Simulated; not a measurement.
# ZrPt: the cost of one run

Computed with an electronic-structure code (DFT PBEsol, with the methods named in each step, unless a step's input says otherwise).

2 further runs of the same task are left out: 1 that didn't finish, 1 set aside as unsound or not needed.

## Step 1: The starting structure

The structure is cubic, space group Pm-3m (No. 221). Conventional cell: a = 3.360 Å, b = 3.360 Å, c = 3.360 Å, α = 90.00°, β = 90.00°, γ = 90.00°. Zr (site symmetry m-3m) has 8 Pt at 2.91 Å as nearest neighbours. Pt (site symmetry m-3m) is surrounded by 8 Zr at 2.91 Å.

Coordinates:

```cif
data_structure
_symmetry_space_group_name_H-M 'Pm-3m'
_symmetry_Int_Tables_number 221
_cell_length_a 3.3601
_cell_length_b 3.3601
_cell_length_c 3.3601
_cell_angle_alpha 90.000
_cell_angle_beta 90.000
_cell_angle_gamma 90.000
_cell_volume 37.94
loop_
_atom_site_label
_atom_site_type_symbol
_atom_site_symmetry_multiplicity
_atom_site_Wyckoff_symbol
_atom_site_fract_x
_atom_site_fract_y
_atom_site_fract_z
_atom_site_occupancy
Zr1 Zr 1 b 0.50000 0.50000 0.50000 1
Pt1 Pt 1 a 0.00000 0.00000 0.00000 1
```

The file gives the conventional cell by its symmetry; the runs use the cell typed in the input.

Atoms are numbered in the order of the input: Zr1, Pt2.

## Step 2: Shortest bond scaled by 1, PAW

Contents of input.yaml:

```yaml
crystal:
  lattice:
    - [3.360111, 0.0, 0.0]
    - [0.0, 3.360111, 0.0]
    - [0.0, 0.0, 3.360111]
  atoms:
    - { symbol: Zr, position: [0.5, 0.5, 0.5] }
    - { symbol: Pt, position: [0.0, 0.0, 0.0] }
kpoints:
  mp_grid: { grid: [9, 9, 9] }
scf:
  occupations: { method: fermi_dirac, width: 0.05 }
hamiltonian:
  xc: pbesol
  pseudopotentials: { kind: paw }
output:
  forces: true
  stress: true
  eigenvalues: true
  efg: { contact_densities: true }
  populations: true
  write_density: true
  write_potential: true
  elf: true
  volumetric_format: npy
```

Run with:

```
$ dft run input.yaml --threads 1 --pin off --max-ram 2048MiB --backend cpu --events-out ev --progress --plain --runs-dir out
```

Q: Estimate wall time and peak memory on 1 thread of Intel Xeon 6975P-C (Granite Rapids), shared host.

About 2.8 s, with a peak of 0.45 GiB.
